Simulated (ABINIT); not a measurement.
Wanted: the native input for an ABINIT 10.8.3 (patched build) run.

- Task: equation of state
- Functional: PBE
- Potentials or basis: JTH PAW PBE v2.0
- Cutoff: 408 eV
- k mesh: 8 × 8 × 8
- Occupations: fermi-dirac, width 0.05 eV
- Spin: no spin polarisation
- Fine-grid cutoff: 816.342 eV
- Exchange and correlation inside the PAW spheres: full angular mesh (pawxcdev 0, this build's default; the released program takes 1)

The system is ScAl.

```xyz
2
Lattice="3.3703 0.0000 0.0000 0.0000 3.3703 0.0000 0.0000 0.0000 3.3703" Properties=species:S:1:pos:R:3 pbc="T T T"
Sc    1.6852    1.6852    1.6852
Al    0.0000    0.0000    0.0000
```

The cell comes from a database or a generator and needn't be the stable form of this composition.

One way to write it, as run:

run.abi

```
ndtset 7
getwfk -1
scalecart1 3*0.9795861087
scalecart2 3*0.9864848297
scalecart3 3*0.9932883884
scalecart4 3*1.0000000000
scalecart5 3*1.0066227096
scalecart6 3*1.0131594038
scalecart7 3*1.0196128224

pp_dirpath "./"
pseudos "Sc.GGA_PBE-JTH.xml, Al.GGA_PBE-JTH.xml"

acell 3.37034897 3.37034897 3.37034897 Angstrom
rprim
     1.0000000000     0.0000000000     0.0000000000
     0.0000000000     1.0000000000     0.0000000000
     0.0000000000     0.0000000000     1.0000000000
ntypat 2
znucl 21 13
natom 2
typat 1 2
xred
     0.5000000000     0.5000000000     0.5000000000
     0.0000000000     0.0000000000     0.0000000000

ecut 15.0
pawecutdg 30.0

kptopt 1
ngkpt 8 8 8
nshiftk 1
shiftk 0.0 0.0 0.0

ixc 11

nband 11
occopt 3
tsmear 0.05 eV

nstep 100
tolvrs 1.0e-9

iomode 3
prtwf 1
prtden 0
prteig 0
prtebands 0
enunit 2
```

Potentials or basis: JTH PAW PBE v2.0.

The run is started by

```console
$ abinit run.abi > log 2>&1
```

It gave:

| Property | Result |
| --- | --- |
| Equilibrium volume | 19.28 Å³/atom |
| Bulk modulus | 77 GPa |
| Pressure derivative of the bulk modulus | 4.0 |

Caveat: pressures at fixed basis lie under the slope of the energies.

Run time: 42 s on 1 thread of Arm Neoverse V2 (shared host), peak memory 0.13 GiB.
